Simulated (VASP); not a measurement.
# Optical spectrum of independent particles by functional: compounds in the CsCl structure

VASP 6.6.1; each system has one starting cell and one k mesh. ENCUT: 260 to 300 eV.

LDA runs on LDA potentials, the others on PBE ones.

ε at zero frequency, electronic:

| System | k mesh | LDA | PBE | PBEsol | r2SCAN |
|---|---|---|---|---|---|
| NaCl | 8 × 8 × 8 | 3.10 | 2.95 | 3.02 | 2.72 |
| KBr | 8 × 8 × 8 | 3.23 | 3.07 | 3.14 | 2.83 |
| RbBr | 8 × 8 × 8 | 3.28 | 3.13 | 3.20 | 2.88 |
| CsBr | 10 × 10 × 10 | 3.41 | 3.26 | 3.33 | 3.01 |

LDA above PBE for every system; PBEsol above PBE for every system; r2SCAN below PBE for every system.

Refractive index at 633 nm:

| System | k mesh | LDA | PBE | PBEsol | r2SCAN |
|---|---|---|---|---|---|
| NaCl | 8 × 8 × 8 | 1.80 | 1.75 | 1.77 | 1.67 |
| KBr | 8 × 8 × 8 | 1.84 | 1.79 | 1.81 | 1.71 |
| RbBr | 8 × 8 × 8 | 1.86 | 1.81 | 1.83 | 1.73 |
| CsBr | 10 × 10 × 10 | 1.89 | 1.84 | 1.87 | 1.76 |

LDA above PBE for every system; PBEsol above PBE for every system; r2SCAN below PBE for every system.

Limits: The pull between electron and hole is left out; the onset follows the functional's gap, which semilocal functionals make too small; not each of these compounds or elements is stable in this structure; the meshes are coarse for spectra: peaks stand apart that denser ones merge, and ε at zero frequency can come out too high, most of all with small gaps; spin-orbit coupling is left out, which matters most with heavy elements.

## Input for KBr under r2SCAN

INCAR:
```
  PREC = Accurate
  ENCUT = 300
  ISMEAR = 0
  SIGMA = 0.02
  EDIFF = 1E-7
  LASPH = True
  KPAR = 4
  LWAVE = True
  LCHARG = False
  LOPTICS = True
  ALGO = Normal
  NBANDS = 24
  NEDOS = 2000
  CSHIFT = 0.1
  METAGGA = R2SCAN
  LMIXTAU = True
```

KPOINTS:
```
k-points
0
Gamma
  8 8 8
```

POSCAR:
```
KBr
1.0
    4.0434990000      0.0000000000      0.0000000000
    0.0000000000      4.0434990000      0.0000000000
    0.0000000000      0.0000000000      4.0434990000
Br K
1 1
Direct
    0.5000000000      0.5000000000      0.5000000000
    0.0000000000      0.0000000000      0.0000000000
```

Commands:
```
cat potpaw_PBE.64/Br/POTCAR potpaw_PBE.64/K_sv/POTCAR > POTCAR
mpirun -np 4 vasp_std > vasp.out
```

Timing: 16 timed runs behind this (inputs of 2 atoms) needed 2.5 to 46 s of wall time each (median 5.5 s), on 4 MPI ranks of AMD EPYC 7R43 (Zen 3) or Intel Xeon 6975P-C (Granite Rapids). The hosts were shared with other jobs, which can slow a run.
